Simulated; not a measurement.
## Ca₂Bi: pressure against volume

Ca₂Bi, I4/mmm, a = 4.783 Å, c = 16.821 Å. The structure is a COD entry; whether it is the stable form wasn't checked. The program: PBEsol, PAW, 420 eV, Γ-centred 10×10×10 mesh on 6 atoms, Gaussian smearing 0.10 eV; no spin polarisation. Shape and atoms are relaxed at each volume; pressure is positive in compression.

```
V (Å³/atom) P (GPa)
     30.144        ?
     31.106     1.08
     32.068     0.00
     33.030    -0.93
     33.992    -1.74
```

Problem. Take V0 = 32.068 Å³/atom, fit the third-order Birch–Murnaghan form to the other rows, and predict the missing pressure.

Solution. With the Eulerian strain f = ½[(V0/V)^(2/3) − 1] and y = P/[3f(1 + 2f)^(5/2)], the form is the line y = B0 + 1.5 B0 (B0′ − 4) f. Rows (f, y): 0.01026, 33.4; -0.00976, 33.4; -0.01905, 33.6. Means f = -0.006183, y = 33.467; Σ(Δf)² = 0.0004487, ΣΔfΔy = -0.002573; the slope is their ratio. y = 33.43 − 5.735 f GPa, so B0 = 33.4 GPa and B0′ = 4 + 2 × (-5.735)/(3 × 33.43) = 3.89. At V = 30.144, f = 0.02106, y = 33.31 and P = 2.33 GPa. The run gave 2.32 GPa, so the fit is 0.01 GPa too high, a small miss on the scale of the series. The form still works here, 33 % of the fitted range beyond its end.

Spin–orbit coupling is left out, which can shift energies with elements as heavy as these.

Wall time of the runs with 6 atoms in the input, where recorded: PBEsol cell relaxation, 2.1 min on one thread of Intel Xeon 6975P-C (Granite Rapids); PBEsol fixed-volume relaxation (4 runs), 3.4 to 3.5 min each on one thread of Arm Neoverse V1. The times give a sense of scale, and aren't a controlled comparison. The hosts were shared with other jobs. The program was a development build.
